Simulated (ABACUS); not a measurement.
The system is CuO (Tenorite).

```
CELL_PARAMETERS angstrom
2.34465 -1.71340 0.00000
2.34465 1.71340 0.00000
-0.86055 0.00000 5.05944
ATOMIC_POSITIONS crystal
Cu 0.49680 0.00320 0.50000
Cu 0.00320 0.49680 0.00000
O 0.40560 0.57140 0.75370
O 0.57140 0.40560 0.25370
```

* Program: ABACUS 3.10.1
* Task: single point
* Functional: PBEsol
* Potentials or basis: PseudoDojo NC SR 0.4.1 PBEsol standard
* Cutoff: 1252 eV
* Density cutoff: 5007 eV
* Basis: plane waves
* k mesh: 10 × 10 × 5
* Occupations: fermi-dirac, width 0.05 eV
* Spin: no spin polarisation

On this cell: pressure -3.0 GPa; largest force 0.765 eV/Å; band gap on the k mesh none (metal or under the smearing width).

The same run follows on a disturbed copy (atoms moved at random, drawn with an rms of 0.05 Å):

```xyz
4
Lattice="2.3447 -1.7134 0.0000 2.3447 1.7134 0.0000 -0.8606 0.0000 5.0594" Properties=species:S:1:pos:R:3 pbc="T T T"
Cu    0.7361   -0.8836    2.5056
Cu    1.2041    0.8387   -0.0138
O     1.6374    0.3040    3.8502
O     2.1001   -0.2780    1.3060
```

Q: What does the disturbed cell give?

A: The energy (extrapolated to zero smearing) moves by +18.9 meV/atom; pressure -2.1 GPa; largest force 1.564 eV/Å; band gap on the k mesh none (metal or under the smearing width).

Forces on the atoms (eV/Å):
```
Cu  -0.206  0.228  0.820
Cu  -1.068  0.489  0.771
O    0.865 -0.844 -0.994
O    0.409  0.126 -0.597
```

Stress tensor (GPa, compression positive):
```
-2.12  0.00 -1.98
 0.00 -0.38  0.66
-1.98  0.66 -3.90
```

Caveats: the run has no spin polarisation; semilocal functionals often make such compounds metallic where correlation or magnetic order opens a gap, which also shifts bond lengths.

Of two timed runs behind this (PBEsol single point; inputs of 4 atoms), the shorter needed 61 s of wall time and the longer 2 min, on 4 MPI ranks of Intel Xeon 6975P-C (Granite Rapids). Launch command: `OMP_NUM_THREADS=1 mpirun -np 4 abacus > log`. The hosts were shared with other jobs.
